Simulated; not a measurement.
# TiP (P6_3/mmc): further runs

The runs below take TiP through phonons, elastic constants, with PBEsol.

Program: an electronic-structure code. These are calculated values, not measurements. Logs are shortened: lines on timing, memory, paths and dates and some standing lists are left out, and cuts for length are marked.

## 1. Starting point

Symmetry: P6_3/mmc, No. 194, hexagonal system. Conventional cell: a = 4.234 Å, b = 4.234 Å, c = 4.871 Å, α = 90.00°, β = 90.00°, γ = 120.00°. Around Ti (site symmetry -6m2) lie 5 P at 2.44 Å. P (site symmetry -6m2) has 5 Ti at 2.44 Å as nearest neighbours.

The cell comes from a database or a generator and needn't be the stable form of this composition.

## 2. Phonons, PBEsol

input.yaml reads:

```yaml
crystal:
  lattice:
    - [4.2339101657, 0.0, 0.0]
    - [-2.1169550828, 3.6666737608, 0.0]
    - [0.0, 0.0, 4.870924]
  atoms:
    - { symbol: Ti, position: [0.3333333333, 0.6666666667, 0.25] }
    - { symbol: Ti, position: [0.6666666667, 0.3333333333, 0.75] }
    - { symbol: P, position: [0.6666666667, 0.3333333333, 0.25] }
    - { symbol: P, position: [0.3333333333, 0.6666666667, 0.75] }
hamiltonian:
  xc: pbesol
  pseudopotentials: { kind: paw }
kpoints:
  mp_grid: { grid: [6, 6, 6] }
scf:
  occupations: { method: fermi_dirac, width: 0.05 }
phonons:
  method: dfpt
```

Potentials or basis: built-in PAW.

Command:

```console
dft run input.yaml --threads 2 --pin off --max-ram 5632MiB --backend cpu --events-out ev --progress --plain --runs-dir out
```

Output:

```text
Warning: RAYON_NUM_THREADS=2 ignored (pool sized by the plan → 2); use --threads N
zone centre: on kpoints.mp_grid the ground state, and the responses unless they are solved on pairs of k-points, stand on 52 of the mesh's 216 k-points, reduced under 4 symmetry operations, with k and −k counted as one. Each operation leaves every solved displacement unchanged or reverses it
Engine: dft, x86_64-unknown-linux-gnu
Pseudopotentials: kind: paw
Pseudopotential: Ti, paw, valence charge 12, recommended cutoff 420 eV (normal), Ti.paw
Pseudopotential: P, paw, valence charge 5, recommended cutoff 420 eV (normal), P.paw
Functional definition: PBEsol
  exchange = pbesol_x
  correlation = pbesol_c
Crystal: 4 atoms, lattice volume = 75.618 Å³
Basis set: ecut = 420 eV, 1475 PW (Γ), exchange–correlation on 60×60×72 points (8 copies of the dense FFT grid, shifted against one another)
Bands: 21, of which v1, the nominal top of the filled ones, is band 17 counted from 1 (16 counted from 0)
Symmetry: 24 space group operations
k-points: 52 of 216 (irreducible under 4 space group operations, time reversal used)
Non-local potential: Ti, projectors of the file, l = 0: 3, l = 1: 2, l = 2: 3, l = 3: 1
Non-local potential: P, projectors of the file, l = 0: 2, l = 1: 2, l = 2: 2
PAW form: soft (Blöchl's): semilocal exchange-correlation on the pseudo side does not see the compensation charge
PAW frozen core: Ti, regenerated for the run's functional, and the local potential with it (the file was generated under x = pbe(κ = 0.804, μ = 0.2195149727645171), c = pbe(β = 0.06672455060314922))
PAW frozen core: P, regenerated for the run's functional, and the local potential with it (the file was generated under x = pbe(κ = 0.804, μ = 0.2195149727645171), c = pbe(β = 0.06672455060314922))
PAW one-centre angular grid: Ti, 590 points (default); XC on 64 Gauss nodes
PAW one-centre angular grid: P, 110 points (default); XC on 64 Gauss nodes
Initial density: superposition of atomic densities (neutral atoms: chi_scale 0, normalization atom), corrected by the library's trained network
Initial wavefunctions: pseudopotential atomic-orbital guess
Functional: x = pbesol(κ = 0.804, μ = 0.12345679012345678), c = pbesol(β = 0.046)
SCF iter   1: F=—  HF=-6431.633422 eV  |F-HF|=—  |Δ(HF+E_count)|=         —  Δρ=5.44e-3  dr2=1.53e-2  ethr=1.77e-3  ⟨swp⟩=6.3  Hψ=5564  notcnv=0
preconditioner: auto → LDOS  [metal: Δε(μ)=0.020 eV  Ē_g=5.620 eV  σ=0.050 eV  W_gap=0.10  n_scr=20 (ndim 8)  ℏωp=18.1 eV  f_vac=0.011  D(μ)=2.67/eV (n_scr^D=20)  β→1.0]
SCF iter   2: F=—  HF=-6431.631143 eV  |F-HF|=—  |Δ(HF+E_count)|=   2.28e-3  Δρ=2.17e-3  dr2=2.45e-3  ethr=4.49e-5  ⟨swp⟩=2.1  Hψ=2486  notcnv=0
preconditioner: auto → Kerker (q_TF=auto, 2.388 Å⁻¹)  [metal: Δε(μ)=0.054 eV  Ē_g=5.644 eV  σ=0.050 eV  W_gap=0.26  n_scr=20 (ndim 8)  ℏωp=18.1 eV  f_vac=0.001  D(μ)=2.61/eV (n_scr^D=20)  β→0.5]
SCF iter   3: F=—  HF=-6431.629956 eV  |F-HF|=—  |Δ(HF+E_count)|=   1.19e-3  Δρ=6.03e-4  dr2=1.89e-4  ethr=7.20e-6  ⟨swp⟩=2.4  Hψ=2154  notcnv=0
SCF iter   4: F=—  HF=-6431.630077 eV  |F-HF|=—  |Δ(HF+E_count)|=   1.22e-4  Δρ=2.08e-4  dr2=4.06e-5  ethr=5.57e-7  ⟨swp⟩=2.0  Hψ=1460  notcnv=0
SCF iter   5: F=—  HF=-6431.630089 eV  |F-HF|=—  |Δ(HF+E_count)|=   1.14e-5  Δρ=7.38e-5  dr2=8.06e-6  ethr=1.19e-7  ⟨swp⟩=2.1  Hψ=1529  notcnv=0
SCF iter   6: F=—  HF=-6431.630094 eV  |F-HF|=—  |Δ(HF+E_count)|=   4.76e-6  Δρ=1.69e-5  dr2=4.83e-7  ethr=2.37e-8  ⟨swp⟩=2.0  Hψ=1451  notcnv=0
SCF iter   7: F=—  HF=-6431.630093 eV  |F-HF|=—  |Δ(HF+E_count)|=   7.41e-7  Δρ=2.96e-6  dr2=8.44e-9  ethr=1.42e-9  ⟨swp⟩=2.0  Hψ=1528  notcnv=0
SCF iter   8: F=—  HF=-6431.630093 eV  |F-HF|=—  |Δ(HF+E_count)|=  8.19e-10  Δρ=5.87e-7  dr2=1.83e-10  ethr=2.48e-11  ⟨swp⟩=2.0  Hψ=1541  notcnv=0
SCF iter   9: F=—  HF=-6431.630093 eV  |F-HF|=—  |Δ(HF+E_count)|=  2.06e-10  Δρ=1.60e-7  dr2=1.67e-11  ethr=1.00e-12  ⟨swp⟩=2.3  Hψ=1711  notcnv=0
SCF iter  10: F=-6431.630093 eV  HF=-6431.630093 eV  |F-HF|=1.82e-12  |Δ(HF+E_count)|=  6.37e-12  Δρ=1.60e-8  dr2=1.85e-13  ethr=1.00e-12  ⟨swp⟩=6.7  Hψ=5415  notcnv=0
SCF 1 converged in 10 iterations: F = -6431.630093 eV  dr2 = 1.85e-13
DFPT response loops at Γ: preconditioner auto → Kerker (q_TF=auto, 2.388 Å⁻¹) (partly filled bands, converged f_vac=0.000); β = 1.00, the filter's whole step (`scf.mixing.beta` (0.50) is not read by the response loops under this deck's `scf.mixing.preconditioner`; to damp them name `kerker` or `kerker_dos`, under which they read `scf.mixing.beta`, and type it under 1.00, their step now; both keys bind the ground state too); Broyden in place of MSR1
SCF converged after 10 iterations
Free energy (F): -6431.630093 eV
Harris-Foulkes:  -6431.630093 eV  (|F-HF|=1.82e-12)
Internal energy: -6431.608501 eV  (E = F + TS)
E sigma→0 (E₀):  -6431.619297 eV
Entropy (-TS):   -0.021592 eV (-5.398 meV/atom)
Fermi energy:    9.618028 eV
--- Per-component energies (eV) ---
  E_band       = -384.646140
  E_kinetic    = 688.251087
  E_local      = -2358.919527  (includes V_loc(G=0)·N_el)
  E_nonlocal   = 87.709204
  E_hartree    = 960.863429
  E_xc         = -317.128728
  E_vxc        = -366.619617  (∫ρ·V_xc dr)
  E_paw        = -3153.766828  (= ΣΔE_a)
  E_vpaw       = -356.794387  (= ΣTr[D̂ρ^β])
  E_aug_tail   = 0.000224  (compensation charges beyond the density's cutoff)
  E_ewald      = -2338.988322
  E_core_change = 0.370961  (= ΣΔE_core)
  E_smearing   = -0.021592  (= −TS)
  E_closure    = -0.000000  (closes the sum)
  Σ components = -6431.630093   (vs F -6431.630093, Δ=0.00e0)
--- Band table (eV; the first three rows and the last of 52) ---
  k-point 0: bands = ["-47.3810", "-47.3647", "-23.8045", "-23.8042", "-23.8042", "-23.7596", "-23.7596", "-23.6958", "-2.3699", "-0.2446", "5.5048", "6.1877", "6.1877", "6.8040", "6.8040", "9.0433", "9.0433", "9.5750", "10.2540", "10.9337", "10.9337"]
  k-point 1: bands = ["-47.3799", "-47.3657", "-23.8012", "-23.8012", "-23.7984", "-23.7626", "-23.7626", "-23.7042", "-2.2095", "-0.3210", "5.3428", "6.1631", "6.1631", "6.6444", "6.6444", "8.4195", "9.3589", "9.3589", "10.9021", "11.0199", "11.0199"]
  k-point 2: bands = ["-47.3768", "-47.3687", "-23.7930", "-23.7930", "-23.7807", "-23.7707", "-23.7707", "-23.7264", "-1.7664", "-0.6208", "5.2868", "6.1346", "6.1346", "6.3705", "6.3705", "6.9498", "10.0454", "10.0454", "11.0670", "11.0670", "11.5311"]
  k-point 51: bands = ["-47.3722", "-47.3722", "-23.8278", "-23.8278", "-23.7874", "-23.7874", "-23.7201", "-23.7201", "-0.5121", "-0.5121", "4.4270", "4.4270", "6.2592", "6.2592", "7.0100", "7.0100", "9.6488", "9.6488", "10.6687", "10.6687", "11.4890"]
--- Phonons (Γ-DFPT): 4 representative perturbations + reference, on 52 of 216 k-points (Σ response iterations 12) ---
  k mesh reduced under 4 symmetry operations, with k and −k counted as one. Each operation leaves every solved displacement unchanged or reverses it
  ASR residual: 2.020e-4 → 0.000e0 eV/Å²; symmetrization residual: 1.101e-6 eV/Å²
  ASR residual per site (eV/Å²): 2.02e-4 2.02e-4 2.53e-6 2.53e-6
  Γ frequencies (cm⁻¹): 0.00 0.00 0.00 148.09 180.31 180.31 346.88 346.88 367.67 367.67 411.71 443.43
  non-analytic LO–TO correction: not included (Born effective charges unavailable; polar crystals: no LO–TO splitting at Γ)
```

Wall time 29 s (2 threads of Intel Xeon Platinum 8259CL at 2.50GHz (Skylake/Cascade Lake), shared host); peak memory 0.71 GiB.

Results:

* Free energy: -6431.6301 eV
* Band gap on the k mesh: none (metal or under the smearing width)
* Highest phonon frequency at Γ: 443 cm⁻¹

Phonon frequencies in cm⁻¹ (negative: imaginary):
```tsv
q point	frequencies
(0.000, 0.000, 0.000)	0 0 0 148 180 180 347 347 368 368 412 443
```

Caveat: the PAW data sets come from PBE, with cores solved anew for the run's functional, which leaves a small shift of forces and pressure.

## 3. Elastic constants, PBEsol

Changes to input.yaml since step 2:

```diff
@@ -17,3 +17,7 @@
   occupations: { method: fermi_dirac, width: 0.05 }
-phonons:
-  method: dfpt
+output:
+  forces: true
+  stress: true
+elastic:
+  mode: relaxed_ion
+  stencil: two_point
```

Potentials or basis: built-in PAW.

Command:

```console
dft run input.yaml --threads 2 --pin off --max-ram 5632MiB --backend cpu --events-out ev --progress --plain --runs-dir out
```

It took 59 s on 2 threads of Intel Xeon Platinum 8259CL at 2.50GHz (Skylake/Cascade Lake), shared host; peak memory 0.5 GiB.

The run converged. Its results:

- Free energy: -6431.6301 eV
- Pressure: -3.6 GPa
- Band gap on the k mesh: none (metal or under the smearing width)
- Voigt bulk modulus: 99 GPa

Stress tensor (GPa, compression positive):
```
-3.24  0.00  0.00
 0.00 -3.24  0.00
 0.00  0.00 -4.39
```

Levels at points of the mesh, in eV from the Fermi level:
| k point | band 14 | band 15 | band 16 | band 17 | band 18 | band 19 | band 20 | band 21 |
| --- | --- | --- | --- | --- | --- | --- | --- | --- |
| (0.00, 0.00, 0.00) | -2.81 | -2.81 | -0.57 | -0.57 | -0.04 | 0.64 | 1.32 | 1.32 |
| (0.00, 0.00, -0.50) | -3.43 | -3.43 | -3.43 | 1.10 | 1.10 | 1.10 | 1.10 | 2.60 |
| (0.00, -0.50, 0.00) | -2.79 | -2.68 | -1.16 | -1.09 | -0.20 | 0.75 | 0.90 | 1.48 |
| (0.00, -0.50, -0.50) | -2.93 | -2.88 | -2.88 | 0.22 | 0.22 | 0.75 | 0.75 | 1.83 |

Elastic tensor in Voigt notation (GPa, in the Cartesian axes of the cell as first typed):
```
151 112  16   0   0   0
112 151  16   0   0   0
 15  15 305   0   0   0
  0   0   0  34   0   0
  0   0   0   0  34   0
  0   0   0   0   0  20
```

Caveat: the cell is more than 3 GPa from zero pressure, which shifts response properties; elastic constants of metals need much finer meshes, so these are rough; the PAW data sets come from PBE, with cores solved anew for the run's functional, which leaves a small shift of forces and pressure.
